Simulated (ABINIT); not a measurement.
The system is TlBr.

```xyz
2
Lattice="3.9800 0.0000 0.0000 0.0000 3.9800 0.0000 0.0000 0.0000 3.9800" Properties=species:S:1:pos:R:3 pbc="T T T"
Tl    0.0000    0.0000    0.0000
Br    1.9900    1.9900    1.9900
```

Base run:

| Property | Result |
| --- | --- |
| Program | ABINIT 10.8.3 (patched build) |
| Functional | PBE |
| Potentials or basis | PseudoDojo NC SR PBE v0.4.1 standard |
| Cutoff | 735 eV |
| k mesh | 5 × 5 × 5 |
| Occupations | fermi-dirac, width 0.05 eV |
| Spin | no spin polarisation |

Its results: band gap on the k mesh 2.62 eV, indirect (least direct gap 2.65 eV); pressure 1.1 GPa.

Task: The run is repeated on the same cell with these changes: functional from PBE to LDA; potentials or basis from PseudoDojo NC SR PBE v0.4.1 standard to PseudoDojo NC SR LDA v0.4.1 standard. What comes out?

Result: Band gap on the k mesh 2.44 eV, indirect (least direct gap 2.50 eV); pressure -2.9 GPa.

Caveats: the cutoff is short for stress, so the pressure is rough; spin-orbit coupling is left out, which as a rule narrows the gap of such compounds by several tenths of an eV; an odd mesh through Γ misses points on the zone boundary, where band edges often lie.

Wall times with 2 atoms in the input: LDA single point, 12 s; PBE single point, 26 s. They ran on one thread of Intel Xeon at 2.7 GHz. Launch command: `abinit run.abi > log 2>&1`. This isn't a like-for-like benchmark. The hosts were shared with other jobs.
